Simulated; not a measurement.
What is wrong with this input? (AlCu)

The input below was meant for crystalline AlCu, with PBE, plane waves and PAW.

```yaml
crystal:
  lattice:
    - [6.0326693261, -2.0525, 0.0]
    - [6.0326693261, 2.0525, 0.0]
    - [-3.9605040429, 0.0, 5.6660371475]
  atoms:
    - { symbol: Al, position: [0.5, 0.5, 0.5] }
    - { symbol: Al, position: [0.155, 0.155, 0.853] }
    - { symbol: Al, position: [0.845, 0.845, 0.147] }
    - { symbol: Al, position: [0.382, 0.382, 0.777] }
    - { symbol: Al, position: [0.618, 0.618, 0.223] }
    - { symbol: Cu, position: [0.0, 0.0, 0.0] }
    - { symbol: Cu, position: [0.256, 0.256, 0.272] }
    - { symbol: Cu, position: [0.744, 0.744, 0.728] }
    - { symbol: Cu, position: [0.109, 0.109, 0.446] }
    - { symbol: Cu, position: [0.891, 0.891, 0.554] }
basis:
  ecutwfc: 420
kpoints:
  mp_grid: { grid: [10, 10, 10] }
hamiltonian:
  xc: pbe
scf:
  occupations: { method: gaussian, width: 0.1 }
  max_iter: 12
  convergence: { dr2_threshold: "1e-19 eV" }
output:
  forces: true
  stress: true
  eigenvalues: true
```

Command:

```bash
dft run input.yaml --threads 2 --pin off --max-ram 5120MiB --backend cpu --events-out ev --progress --plain --runs-dir out
```

The program printed (HF is the Harris–Foulkes energy, dr2 the density residual in eV):

```text
Pseudopotential: Al, paw, valence charge 3, recommended cutoff 420 eV (normal)
Pseudopotential: Cu, paw, valence charge 19, recommended cutoff 420 eV (normal)
Crystal: 10 atoms, lattice volume = 140.314 Å³
Basis set: ecut = 420 eV, 2765 PW (Γ), exchange–correlation on 90×90×96 points (8 copies of the dense FFT grid, shifted against one another)
Bands: 66, of which v1, the nominal top of the filled ones, is band 55 counted from 1 (54 counted from 0)
Symmetry: 4 space group operations
Space group: C2/m (ITA 12), of the structure as read, at distance tolerance 5.2e-5 Å
k-points: 282 of 1000
Initial density: superposition of atomic densities, corrected by the library's trained network
SCF iter   1: HF=-35815.527077 eV  Δρ=2.83e-3  dr2=8.35e-3
SCF iter   2: HF=-35815.526924 eV  Δρ=1.19e-3  dr2=2.19e-3
SCF iter   3: HF=-35815.526790 eV  Δρ=7.47e-4  dr2=1.09e-3
SCF iter   4: HF=-35815.526654 eV  Δρ=1.61e-4  dr2=1.16e-4
   ...
SCF iter  10: HF=-35815.526617 eV  Δρ=2.04e-6  dr2=4.70e-9
SCF iter  11: HF=-35815.526617 eV  Δρ=6.96e-7  dr2=6.13e-10
SCF iter  12: HF=-35815.526617 eV  Δρ=1.69e-7  dr2=4.56e-11
Error: did not converge after 12 iterations: dr2 = 4.56e-11 (threshold 1.00e-19), under the density mixer `msr1`, which `scf.mixing.algorithm: auto` chose by the deck's other keys (type `scf.mixing.algorithm: msr1` to keep it); raise `scf.max_iter`, which need not help a stalled SCF …
```

Problem. Which fault does the input hold?
A. A cutoff far under the potentials' need
B. An atom listed twice
C. A key that the program doesn't know
D. A Hubbard U on a shell that the atom lacks
E. An SCF threshold too tight for the iterations allowed

Solution. E. The residual can't fall so far within the iterations allowed. The cure is the default threshold.

Mended input, as a difference:

```diff
 scf:
-  max_iter: 12
-  convergence: { dr2_threshold: "1e-19 eV" }
```

With the mended input the run converges and gives a pressure of 0.67 GPa, no gap.

Time of the mended run: 44 s on 2 threads of Intel(R) Xeon(R) 6975P-C (Granite Rapids), with other jobs on the host, peak memory 1.7 GiB.